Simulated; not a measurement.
## Zr5Sc2O13 — ⁴⁵Sc nuclear quadrupole resonance

Cell: a computed structure from the Materials Project (it need not be an observed phase), taken as it stands.

```cif
data_Zr5Sc2O13
_symmetry_space_group_name_H-M 'R3:H'
_symmetry_Int_Tables_number 146
_cell_length_a 9.6800
_cell_length_b 9.6800
_cell_length_c 17.5863
_cell_angle_alpha 90.000
_cell_angle_beta 90.000
_cell_angle_gamma 120.000
loop_
_atom_site_label
_atom_site_type_symbol
_atom_site_symmetry_multiplicity
_atom_site_Wyckoff_symbol
_atom_site_fract_x
_atom_site_fract_y
_atom_site_fract_z
Zr1 Zr 3 a 0.0000 0.0000 0.0044
Zr2 Zr 9 b 0.8121 0.0368 0.3228
Zr4 Zr 9 b 0.6015 0.8942 0.4965
Zr7 Zr 9 b 0.7738 0.8087 0.6757
Sc11 Sc 9 b 0.7077 0.5991 0.5036
Sc13 Sc 3 a 0.0000 0.0000 0.5003
O15 O 9 b 0.8228 0.0258 0.1991
O16 O 9 b 0.7509 0.7884 0.2962
O18 O 9 b 0.6562 0.5227 0.3914
O22 O 3 a 0.0000 0.0000 0.3568
O23 O 9 b 0.8314 0.0637 0.4508
O25 O 9 b 0.5190 0.8627 0.6088
O27 O 9 b 0.7648 0.8331 0.5496
O31 O 9 b 0.7855 0.0355 0.7031
O33 O 3 a 0.0000 0.0000 0.6435
O36 O 9 b 0.8032 0.8288 0.8006
```

One atom of each set is listed; the run and its k-mesh use a cell of 40 atoms with edges of 8.10, 8.10, 8.10 Å.

Level of theory: DFT, r2SCAN, plane waves and PAW, scalar-relativistic, 500 eV cutoff, Γ-centred 3×3×3 k-points, Fermi–Dirac smearing 0.02 eV.

⁴⁵Sc: I = 7/2, Q = -220.0 mb (year-2017 value). Static lattice, zero field.

Task: At which frequencies do the ⁴⁵Sc NQR lines lie?

Result: For I = 7/2 and η = 0 the lines are |C_Q|/14 times 1, 2 and 3; η shifts the lowest up most.

| site | atoms | V_zz (10²¹ V/m²) | C_Q (MHz) | η | line frequencies (MHz) |
| --- | --- | --- | --- | --- | --- |
| Sc11 | 3 | -2.50 | 13.3 | 0.11 | 0.991, 1.89, 2.85 |
| Sc13 | 1 | 4.54 | -24.1 | 0.00 | 1.72, 3.45, 5.17 |

An axis of threefold or higher order runs through Sc13, so V_zz lies along it and η is zero. At Sc11 V_zz points along its shortest bond, to O (within 2°).

At this cell the r2SCAN pressure is -8 GPa, so with r2SCAN the cell would shrink if it were relaxed. The entry's cell may itself be off. The largest force is 0.3 eV/Å, so the atoms aren't at the calculated equilibrium and relaxing them would move these values.

Time and hardware: the run behind this (40 atoms in its input) took 1.8 min of wall time on one thread of Intel Xeon 6975P-C (Granite Rapids). The command was `dft run input.yaml --threads 1 --pin off --max-ram 2560MiB --backend cpu --events-out ev --progress --plain --runs-dir out`. The host was shared with other jobs. The program was a development build.
